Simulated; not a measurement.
**Notes on a calculation: LaRhSi3**

**What was measured.** From “Specific heat and \muSR study on the noncentrosymmetric superconductor LaRhSi3”, 2011, arxiv:1108.0193, for a powder of LaRhSi3 at 300 K: lattice constant a 4.2694 ± 0.0003 Å; lattice constant c 9.8357 ± 0.001 Å.

The computed numbers are results of PBE, scalar-relativistic (no spin polarisation) in a plane-wave PAW code at 420 eV, Γ-centred 10×10×10 mesh, 0.05 eV Gaussian smearing; PAW files: the program's generated set soft_2.

The chain of runs began from a structure of the Materials Project database, expanded in volume; all values here are this work's own. Such entries can be computed or ordered models and not known phases.

The first cell:

```
La Rh Si
1.0
    -2.13487    2.13487    4.93463
     2.13487   -2.13487    4.93463
     2.13487    2.13487   -4.93463
La Rh Si
1 1 3
Direct
  0.99950 0.99950 0.00000
  0.65453 0.65453 0.00000
  0.41193 0.41193 0.00000
  0.26202 0.76202 0.50000
  0.76202 0.26202 0.50000
```

The steps in volume:

| run | level | k-mesh | kind | V (Å³/atom) | P (GPa) | E − E(final) (meV/atom) | gap on the mesh (eV) |
| --- | --- | --- | --- | --- | --- | --- | --- |
| 1 | PBE | 10×10×10 | cell and atoms relaxed | 18.14 | 0.0 | 0.0 | metal |

The cell is relaxed to zero pressure at this level.

The final structure (symmetry read at 0.01 Å). It takes space group I4mm (No. 107, tetragonal). The conventional cell has a = 4.286 Å, b = 4.286 Å, c = 9.876 Å, α = 90.00°, β = 90.00°, γ = 90.00°. La (site symmetry 4mm) is surrounded by 12 Si at 3.15 to 3.36 Å and 5 Rh at 3.39 to 3.41 Å. Rh (site symmetry 4mm) has 5 Si at 2.39 to 2.40 Å as nearest neighbours. Si (site symmetry 4mm) has 1 Rh at 2.40 Å and 4 Si at 2.60 Å as nearest neighbours. Si (site symmetry 2mm) is surrounded by 2 Rh at 2.39 Å and 2 Si at 2.60 Å. (Shells end 15 % past the nearest neighbour.)

At the final geometry the gap, band path included, is zero (metallic). The equation of state gives B0 = 115 GPa and B0′ = 4.6. Against the elements' standard states, run alike and uncorrected, the formation energy is -0.84 eV/atom. The runs in the table took roughly 2.6 core-minutes.

**Against experiment.** Against the measured lattice constant a of LaRhSi3, 4.2694 Å (300 K; powder; “Specific heat and \muSR study on the noncentrosymmetric superconductor LaRhSi3”, 2011, arxiv:1108.0193), the calculated 4.286 Å is off by +0.4 %. Against the measured lattice constant c of LaRhSi3, 9.8357 Å (300 K; powder; “Specific heat and \muSR study on the noncentrosymmetric superconductor LaRhSi3”, 2011, arxiv:1108.0193), the calculated 9.876 Å is off by +0.4 %. The calculation is for a static lattice, without zero-point motion or thermal expansion.

No spin–orbit coupling, a notable omission for heavy elements.

Hardware for the timed runs behind this: 4 threads of Arm Neoverse V2. The hosts were shared with other jobs. The program was a development build.
